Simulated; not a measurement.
What a change of settings does to a run on CaTl

The cell is COD entry 9008809, as deposited and not checked against the literature; nothing was relaxed. The listed cell was then made from it by scaling, straining or moving an atom.

First run: DFT, PBE, all-electron LAPW, scalar-relativistic.

Command: `dft run input.yaml --threads 1 --pin off --max-ram 2048MiB --backend cpu --events-out ev --progress --plain --runs-dir out` The run took about 8.9 s on 1 thread of a shared machine.

```yaml
crystal:
  lattice:
    - [3.8976242265, 0.0, 0.0]
    - [0.0, 3.8976242265, 0.0]
    - [0.0, 0.0, 3.8976242265]
  atoms:
    - { symbol: Ca, position: [0.0, 0.0, 0.0] }
    - { symbol: Tl, position: [0.5, 0.5, 0.5] }
kpoints:
  mp_grid: { grid: [10, 10, 10] }
scf:
  occupations: { method: fermi_dirac, width: 0.03 }
hamiltonian:
  xc: pbe
  pseudopotentials: { kind: all_electron, lapw: { basis_error: 0.001 } }
output:
  forces: true
  stress: true
  eigenvalues: true
```

Result: converged; pressure 0.11 GPa; 9 SCF iterations.

Spin–orbit coupling is left out, though it moves levels of the heavy atoms by tenths of an eV or more.

A second input differs as follows:

```diff
@@ -11,4 +11,5 @@
 scf:
   occupations: { method: fermi_dirac, width: 0.03 }
+  max_iter: 5
 hamiltonian:
   xc: pbe
```

Question: What is wrong with it, and what does the program do?

Answer: The fault is too few SCF iterations. The run did not converge (5 SCF iterations). The log ends:
```
SCF iter   3: F=—  HF=-569291.594916 eV  |F-HF|=—  |Δ(HF+E_count)|=   6.34e-3  Δρ=3.48e-3  dr2=1.73e-2  ethr=2.73e-5  ⟨swp⟩=2.0  Hψ=4775  notcnv=0
SCF iter   4: F=—  HF=-569291.597706 eV  |F-HF|=—  |Δ(HF+E_count)|=         —  Δρ=9.64e-4  dr2=1.58e-3  ethr=2.73e-5  ⟨swp⟩=2.0  Hψ=4752  notcnv=0
the basis was enlarged: its passes take 25.7 KiB over the memory plan, 1 of 1 planned eigensolver slots
iter 5 solved again at ethr=1.51e-7 eV; its pass at ethr=3.50e-6 eV (dr2=6.78e-5 eV) is discarded
SCF iter   5: F=—  HF=-569291.597120 eV  |F-HF|=—  |Δ(HF+E_count)|=   5.86e-4  Δρ=2.18e-4  dr2=6.78e-5  ethr=1.51e-7  ⟨swp⟩=2.0  Hψ=7858  notcnv=0
Error: did not converge after 5 iterations: onsite_residual = 5.03e-4 (threshold 1.00e-7), under the density mixer `msr1`, which `scf.mixing.algorithm: auto` chose by the deck's other keys (type `scf.mixing.algorithm: msr1` to keep it); raise `scf.max_iter`, which need not help a stalled SCF, or adjust the mixing (`scf.mixing`) or, under a smearing, its width (`scf.occupations.width`, in either direction: another width is another result); this SCF holds its density and magnetisation to the symmetry operations that it keeps, and cannot end on a state that breaks one of them: if the state sought breaks one, re-run with `crystal.symmetry.detect: false`, without `crystal.symmetry.time_reversal: true`, on a non-collinear deck whose state breaks time reversal, with `crystal.symmetry.time_reversal: false` beside it (there exact exchange or a DFT+U term alone can polarise the run; a magnetic state wants starting moments), where the deck allows it (that run may end on another state, and need not converge either) — the other mixer that `auto` picks from is left to try (`scf.mixing.algorithm: broyden`); it can need more iterations, either can converge an SCF that the other leaves open, and the two can end on different states; the input reference at `scf.mixing.algorithm` says more, and from which start to try it
```
